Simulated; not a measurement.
ThSO, space group P4/nmm, a convergence test of the plane-wave cutoff

Program: an electronic-structure code, Python API.

Run as a notebook:

```python
import dft as az
import pandas as pd
```

```python
FUNCTIONAL = "pbesol"
KMESH = (6, 6, 4)
```

```python
cell = (
    az.Lattice.from_parameters(3.963, 3.963, 6.746, alpha=90, beta=90, gamma=90)
    .space_group(129, hermann_mauguin="P4/nmm", origin_choice=1)
    .atom("Th", [0.0, 0.5, 0.2])
    .atom("S", [0.0, 0.5, 0.647])
    .atom("O", [0.0, 0.0, 0.0])
)
```

```python
cell.resolved().sites[-1]
```

    Site(symbol='O', position=(0.5, 0.5, 0.0), moment=None, axis=None, held=None, saved=None)

```python
calc = cell.calculation().occupations(az.OccupationsMethod.FIXED).functional(FUNCTIONAL).kpoints(*KMESH)
```

```python
rows = []
for value in [300, 400, 500, 600, 700, 800]:
    rep = calc.basis(value).run(threads=1, backend="cpu").report
    rows.append((value, rep["free_energy_ev"] / len(rep["lattice"]["sites"]), rep["n_iterations"], rep["n_pw"]))
```

    DeckWarning: basis.ecutwfc = 300 eV is below the records' recommended 420 eV, and the density's cutoff is lower with it unless basis.ecutrho_ratio is high enough to keep the records' density cutoff: compare with a run at a higher cutoff
    DeckWarning: basis.ecutwfc = 400 eV is below the records' recommended 420 eV, and the density's cutoff is lower with it unless basis.ecutrho_ratio is high enough to keep the records' density cutoff: compare with a run at a higher cutoff

```python
table = pd.DataFrame(rows, columns=["cutoff (eV)", "F/atom (eV)", "iterations", "plane waves"])
table.round(5)
```

       cutoff (eV)  F/atom (eV)  iterations  plane waves
    0          300  -4836.02442           7         1251
    1          400  -4836.20410           7         1927
    2          500  -4836.20944           7         2673
    3          600  -4836.20979           7         3547
    4          700  -4836.20990           7         4429
    5          800  -4836.20997           7         5443

```python
# differences from the last row
for row in rows[:-1]:
    shift = 1000 * (row[1] - rows[-1][1])
    print(f"{row[0]}: {shift:+.2f} meV/atom" + ("  (within 2 meV)" if abs(shift) < 2 else ""))
```

    300: +185.54 meV/atom
    400: +5.87 meV/atom
    500: +0.53 meV/atom  (within 2 meV)
    600: +0.18 meV/atom  (within 2 meV)
    700: +0.07 meV/atom  (within 2 meV)

From 500 eV on it stays within 2 meV an atom of the value at 800 eV; the first row (300 eV) is off by 185.5 meV and the last but one by 0.07 meV. The energy falls steadily, as expected when plane waves are added. The last run costs about 3.7 times the first.

Caveats:
- Spin-orbit coupling, which matters for elements this heavy, is left out.
- The structure is a deposited one; some such entries were measured under pressure or heat, so a shift against it needn't be the functional's error alone.
- Warnings are shown shortened and without file and line.
- Shifts are counted from the last row, which is itself no proven limit.
- Hardware and time: 38 s on 1 thread of Arm Neoverse V2 (shared host), peak memory 0.65 GiB.
